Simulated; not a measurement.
The elements of this relaxed trial crystal are hidden behind letters.

```
lattice vectors (Å)
   3.7576    0.0000    0.0000
   0.0000    3.7576    0.0000
   0.0000    0.0000    2.8055
fractional positions
X 0.5000 0.0000 0.7076
X 0.0000 0.5000 0.2924
Z 0.5000 0.5000 0.0000
```

Theory: DFT PBE, scalar-relativistic, plane waves, PAW. Plane waves to 420 eV, a 12×12×16 mesh through Γ for the 3-atom cell and 0.10 eV Gaussian smearing; no spin polarisation.

* Space group: P-4m2 (No. 115)
* Conventional cell: a = 3.758 Å, c = 2.805 Å
* Volume per atom: 13.20 Å³
* Density: 4.52 g/cm³
* Energy over the elements: −0.18 eV/atom
* Gap on the 12×12×16 mesh of the 3-atom cell: 0 eV (a metal)

Energies are uncorrected and count from the elements' standard states at the same level.

Question: X is a d-block element of period 4 and Z is a p-block element of period 2. Which elements are they?

Answer: X = Ti, Z = C, so the formula is Ti2C. Density times volume gives a mean mass of 4.52 × 13.20/1.6605 = 35.9 u per atom, and this set has 35.9 u. Among the elements that the hints allow, noble gases aside, only these give it. Ti has 2 C at 2.05 Å, 2 C at 2.73 Å, 6 Ti at 2.81–2.90 Å and 4 Ti at 3.12 Å; C has 4 Ti at 2.05 Å.

Symmetry constrained the relaxation, so the result can be a saddle point. Another cell of Ti2C relaxed alike, in Fd-3m (a Materials Project cell), lies 0.49 eV/atom lower, so this cell isn't the stable form at this level.

Wall-clock times, where recorded: PBE single point (2 runs, 3 to 6 atoms), 8.1 to 10 s each; PBE cell relaxation (3 runs, 3 to 12 atoms), 76 s to 2.8 min each. They ran on one thread of Intel Xeon Platinum 8259CL (Skylake/Cascade Lake). Each time covers all that its run computed. The hosts were shared with other jobs. The program was a development build.
